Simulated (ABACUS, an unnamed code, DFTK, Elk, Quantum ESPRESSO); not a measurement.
## Cost and result for the bulk modulus of GaP

**What was measured.** The bulk modulus of GaP (F-43m) is reported as 87.5 GPa (arxiv:1709.06667). The runs below try to reproduce it.

It takes space group F-43m (No. 216, cubic). The conventional cell has a = 5.451 Å, b = 5.451 Å, c = 5.451 Å, α = 90.00°, β = 90.00°, γ = 90.00°. Around Ga (site symmetry -43m) lie 4 P at 2.36 Å. Around P (site symmetry -43m) lie 4 Ga at 2.36 Å.

| rung | level | program and potentials | cutoff (eV) | k mesh | smearing | spin | core time | chip | bulk modulus (GPa) | miss | notes |
| --- | --- | --- | --- | --- | --- | --- | --- | --- | --- | --- | --- |
| GGA | PBE | unnamed code, unnamed-code PAW (earlier soft set) | 420 | 8 × 8 × 8 | fermi-dirac 0.05 | off | 8.8 s | Intel Xeon | 76.9 | -12.1 % | - |
| GGA | BP86 | ABACUS, PseudoDojo NC SR 0.5 PBE standard, plane waves | 1102 | 6 × 6 × 6 | fermi-dirac 0.05 | off | - | AMD EPYC 9R45 Zen 5 | 75.0 | -14.3 % | potentials made for PBE; fit through 4 volumes |
| GGA | HCTH407 | ABACUS, PseudoDojo NC SR 0.5 PBE stringent, plane waves | 1551 | 6 × 6 × 6 | fermi-dirac 0.05 | off | - | AMD EPYC 9R45 Zen 5 | 75.7 | -13.5 % | potentials made for PBE; fit through 4 volumes |
| GGA | PBEsol | unnamed code, all-electron LAPW, scalar-relativistic | - | 8 × 8 × 8 | fermi-dirac 0.05 | off | 79 s | Arm Neoverse V1 | 85.0 | -2.9 % | - |
| GGA | PBEsol | Quantum ESPRESSO, PseudoDojo 0.4.1 SR PBEsol standard | 1088 | 8 × 8 × 8 | fermi-dirac 0.05 | off | - | Intel Xeon Platinum 8488C Sapphire Rapids | 84.7 | -3.2 % | - |
| LDA | LDA | Quantum ESPRESSO, PseudoDojo 0.4.1 SR LDA standard | 1088 | 8 × 8 × 8 | fermi-dirac 0.05 | off | - | Intel Xeon Platinum 8488C Sapphire Rapids | 90.1 | +3.0 % | - |
| GGA | BP86 | Quantum ESPRESSO, PseudoDojo 0.4 FR PBE standard | 1088 | 6 × 6 × 6 | fixed | SOC, no magnetisation | - | Arm Neoverse V2 | 75.0 | -14.3 % | potentials made for PBE |
| non-local van der Waals functional | vdW-DF3-opt1 | Quantum ESPRESSO, PseudoDojo 0.4.1 SR PBE standard | 1088 | 8 × 8 × 8 | fermi-dirac 0.05 | off | - | Arm Neoverse V1 | 82.1 | -6.2 % | potentials made for PBE |
| non-local van der Waals functional | rev-vdW-DF2 | Quantum ESPRESSO, PseudoDojo 0.4.1 SR PBE standard | 1088 | 8 × 8 × 8 | fermi-dirac 0.05 | off | - | Intel Xeon Platinum 8259CL Skylake/Cascade Lake | 78.9 | -9.8 % | potentials made for PBE |
| GGA | PBE | DFTK, PseudoDojo SR PBE 0.4.1 standard (PBE) | 1088 | 8 × 8 × 8 | fermi-dirac 0.05 | off | - | Intel Xeon Platinum 8488C Sapphire Rapids | 76.7 | -12.3 % | - |
| GGA | revPBE | Elk, all-electron APW+lo, large basis | - | 6 × 6 × 6 | fermi-dirac 0.05 | off | - | Arm Neoverse N1 | 73.2 | -16.3 % | - |
| GGA + dispersion | revPBE+D3(zero damping) | Elk, all-electron APW+lo, large basis | - | 6 × 6 × 6 | fermi-dirac 0.05 | off | - | Arm Neoverse N1 | 81.4 | -7.0 % | - |

Times are single runs on shared hosts and different chips, so they are rough; meshes, cutoffs and the tasks' sizes weigh on the time. Task: equation of state. Smearing widths are in eV. The cell comes from a database and isn't always the measured one. Meshes differ between rows, which moves values too. Meshes are those of the run's cell of 2 atoms unless a note names another. Misses use the values as printed. Runs on faulty files, with rough fits or with known faults for this quantity aren't shown.

By rung: LDA 90.1; GGA 73.2 to 85.0; GGA + dispersion 81.4; non-local van der Waals functional 78.9 to 82.1 (GPa). Measured: 87.5 GPa (arxiv:1709.06667). Closest is PBEsol with the unnamed code, all-electron LAPW, scalar-relativistic (-2.9 %), and PBE misses by -12.3 % to -12.1 % on plain settings. The runs are for a static lattice, while measurements hold temperature and zero-point motion.

The version of Quantum ESPRESSO was 7.5.
